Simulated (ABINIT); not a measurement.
**NbRu in ABINIT: the effect of functional**

Crystal: NbRu.

```xyz
2
Lattice="3.0000 0.0000 0.0000 0.0000 3.0000 0.0000 0.0000 0.0000 3.3800" Properties=species:S:1:pos:R:3 pbc="T T T"
Ru    1.5000    1.5000    1.6900
Nb    0.0000    0.0000    0.0000
```

Alike in all runs:

```yaml
Program: ABINIT 10.8.3 (patched build)
Task: single point
Potentials_or_basis: JTH PAW PBE v2.0
Cutoff: 517 eV
k_mesh: 9 × 9 × 8
Occupations: fermi-dirac, width 0.05 eV
Spin: no spin polarisation
```

```tsv
functional	pressure (GPa)
PBE	12.7
LDA	-0.2
PBEsol	4.6
RPBE	16.2
BLYP	23.0
AM05	?
r2SCAN	9.9
SCAN	7.2
revPBE	15.2
PW91	12.9
WC	6.2
```

Problem. What does the run with functional AM05 give?

Solution. Pressure 3.2 GPa.

Caveats: the PAW data sets were made with another functional, which shifts forces and pressure a little (some runs).

Cost: 11 timed runs behind this (inputs of 2 atoms) took 36 s to 2.3 min of wall time each (median 43 s), on one thread of Arm Neoverse V1. The hosts were shared with other jobs, which can slow a run.
